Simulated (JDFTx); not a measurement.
**SnP under changes of volume**

One of the cells (21.470 Å³/atom); the others are scaled copies at fixed shape and fractional positions:

```
Sn P
1.0
     0.00000    2.77934    2.77934
     2.77934    0.00000    2.77934
     2.77934    2.77934    0.00000
Sn P
1 1
Direct
  0.50000 0.50000 0.50000
  0.00000 0.00000 0.00000
```

The cell comes from a database or a generator and needn't be the stable form of this composition.

| Quantity | Value |
| --- | --- |
| Program | JDFTx 1.7.0 (patched build) |
| Functional | PBE |
| Potentials or basis | PseudoDojo-SR-PBE-0.5-standard |
| Cutoff | 980 eV |
| Density cutoff | 3918 eV |
| k mesh | 8 × 8 × 8 |
| Occupations | fermi-dirac, width 0.05 eV |
| Spin | no spin polarisation |

```csv
volume (Å³/atom),energy over the lowest point (meV/atom),pressure (GPa)
20.181,35.43,7.2
20.611,?,?
21.040,8.05,3.2
21.470,1.92,1.5
21.899,0.00,0.0
22.328,1.64,-1.2
22.758,6.48,-2.4
```

**Question.** What does the run at 20.611 Å³/atom give?

**Answer.** Energy over the lowest point 19.01 meV/atom; pressure 5.1 GPa.

Worked out: A Birch-Murnaghan fit of order 3 (a polynomial in V^(-2/3)) to the other rows has its minimum at 21.91 Å³/atom with B0 = V·E''(V) = 69 GPa and B' = 6.3. It gives 18.96 meV/atom at 20.611 Å³/atom, against the run's 19.01, and -dE/dV = 5.1 GPa, against 5.1.

Energies are extrapolated to zero smearing.

Run times: 7 timed runs behind this (PBE equation of state; inputs of 2 atoms) took 43 to 64 s of wall time each (median 63 s), on one thread of AMD EPYC 7R43 (Zen 3). Launch command: `jdftx -c 1 -i SnP.in -o SnP.out`. The hosts were shared with other jobs, which can slow a run.
